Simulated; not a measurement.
# AuTe2Cl (Cmcm): the band gap by level of theory

All numbers come from an electronic-structure code. (Simulation; no magnetic order is allowed.)

AuTe2Cl (started from an entry of an open crystallographic database), relaxed with r2SCAN+rVV10. It is orthorhombic, Cmcm (No. 63); a = 4.050 Å, b = 11.998 Å, c = 8.800 Å in the conventional setting, 26.73 Å³ an atom. Te has 2 Au at 2.69 Å and 1 Te at 2.78 Å; Au has 4 Te at 2.69 Å and 1 Cl at 3.01 Å; Cl has 1 Au at 3.01 Å.

```
CELL_PARAMETERS angstrom
2.02501 -5.99903 0.00000
2.02501 5.99903 0.00000
0.00000 0.00000 8.79998
ATOMIC_POSITIONS crystal
Te 0.39019 0.60981 0.05093
Te 0.60981 0.39019 0.55093
Te 0.60981 0.39019 0.94907
Te 0.39019 0.60981 0.44907
Au 0.91195 0.08805 0.25000
Au 0.08805 0.91195 0.75000
Cl 0.16284 0.83716 0.25000
Cl 0.83716 0.16284 0.75000
```

Band edges at fixed r2SCAN+rVV10 geometry:

| level | k mesh | gap (eV) | kind | edges | least direct gap (eV) |
| --- | --- | --- | --- | --- | --- |
| PBE | 6×6×4 | none (overlap 0.28) | – | – | – |
| PBE+SOC | 6×6×4 | none (overlap 0.32) | – | – | – |
| r2SCAN | 6×6×4 | none (overlap 0.23) | – | – | – |

All runs use a smearing of 0.02 eV.
Wave cutoffs: 420 eV, 500 eV (r2SCAN).

r2SCAN gives no gap: the lowest nominally empty band dips 0.23 eV below the top of the last filled one (its bottom at C₀, the top at Γ–Y (0.67 of the way from Γ)), so the cell is a metal or semimetal at this level. PBE+SOC gives no gap: the lowest nominally empty band dips 0.32 eV below the top of the last filled one (its bottom at C₀, the top at Γ–Y (0.33 of the way from Γ)), so the cell is a metal or semimetal at this level.

No level opens a gap, but no hybrid is among them, and semilocal functionals can close a real gap.

Only the levels marked +SOC include spin-orbit coupling.

Time and hardware: 5 timed runs behind this (inputs of 8 atoms) needed 13 s to 4.2 min of wall time each (median 35 s), on 2 threads of AMD EPYC 7R13 (Zen 3), plus one NVIDIA H100 GPU for one of the runs. Of these: PBE band structure, 26 s on 2 threads; r2SCAN single point, 35 s on 2 threads; r2SCAN+rVV10 relaxation, 4.2 min on 2 threads. This isn't a like-for-like benchmark. The hosts were shared, so the times are rough. The program was a development build.
